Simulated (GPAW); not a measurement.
Write an ASE script for GPAW 26.7.0 that does the following.

```
Task                : band structure
Functional          : PBEsol
Potentials or basis : PAW data sets generated in the run's folder for this functional
Cutoff              : 600 eV
Basis               : pw
k mesh              : 7 × 7 × 2
Occupations         : fermi-dirac, width 0.05 eV
Spin                : no spin polarisation
Hubbard terms       : Mo d U = 4 eV
Maxiter             : 150
Band path           : GMKGALHA,LM,KH
Band points         : 80
```

Mo2SeS3:

```
CELL_PARAMETERS angstrom
3.21728 0.00000 0.00000
-1.60864 2.78625 0.00000
0.00000 0.00000 13.09157
ATOMIC_POSITIONS crystal
Mo 0.00000 0.00000 0.25673
Mo 0.33333 0.66667 0.74772
Se 0.33333 0.66667 0.12667
S 0.33333 0.66667 0.37353
S 0.00000 0.00000 0.62992
S 0.00000 0.00000 0.86545
```

The cell comes from a database or a generator and needn't be the stable form of this composition.

The input as run:

run.py

```python
from ase import Atoms
from ase.dft.bandgap import bandgap
from ase.io import write
from ase.units import GPa
from gpaw import GPAW, PW, setup_paths

setup_paths.insert(0, '.')

atoms = Atoms(['Mo', 'Mo', 'Se', 'S', 'S', 'S'],
              cell=[[3.2172830351, 0.0, 0.0],
                    [-1.6086415176, 2.7862488396, 0.0],
                    [0.0, 0.0, 13.09156565]],
              scaled_positions=[[0.0, 0.0, 0.25673034],
                                [0.3333333333, 0.6666666667, 0.74771524],
                                [0.3333333333, 0.6666666667, 0.12666645],
                                [0.3333333333, 0.6666666667, 0.37352606],
                                [0.0, 0.0, 0.62991674],
                                [0.0, 0.0, 0.86544516]],
              pbc=True)

calc = GPAW(mode=PW(600),
            xc='PBEsol',
            kpts={'size': (7, 7, 2), 'gamma': True},
            occupations={'name': 'fermi-dirac', 'width': 0.05},
            setups={'Mo': ':d,4.0'},
            nbands=46,
            convergence={'density': 1e-05, 'energy': 1e-05},
            maxiter=150,
            txt='gpaw.txt')
atoms.calc = calc
energy = atoms.get_potential_energy()
forces = atoms.get_forces()
stress = atoms.get_stress()
calc.write('gs.gpw')
write('result.traj', atoms)
print(f'Energy: {energy:.6f} eV')
print('Forces (eV/A):')
print(forces.round(4))
print('Stress (GPa):', (stress / GPa).round(3))
print('Fermi level:', round(calc.get_fermi_level(), 4), 'eV')
print(f'Gap: {bandgap(calc)[0]:.4f} eV, direct: {bandgap(calc, direct=True)[0]:.4f} eV')

path = atoms.cell.bandpath('GMKGALHA,LM,KH', npoints=80, eps=1e-4)
bs_calc = calc.fixed_density(kpts=path, symmetry='off', nbands=70,
                             convergence={'bands': 'CBM+6.0', 'eigenstates': 1e-6}, txt='bands.txt')
bs = bs_calc.band_structure()
bs.write('bs.json')
print(f'Gap on the path: {bandgap(bs_calc)[0]:.4f} eV')
```

Potentials or basis: PAW data sets generated in the run's folder for this functional, pw.

The run is started by

```bash
$ gpaw-setup -f PBEsol Mo S Se
$ OMP_NUM_THREADS=1 python run.py
```

It gave:

```yaml
Pressure: -2.6 GPa
Largest_force: 0.090 eV/Å
Band_gap_along_the_path: 0.63 eV, indirect (least direct gap 0.85 eV)
```

Caveat: this functional lacks dispersion, which binds the layers, so the pressure and a relaxed spacing across them are unreliable.

It took 4.6 min on 1 thread of Arm Neoverse V2 (shared host), peak memory 0.74 GiB.
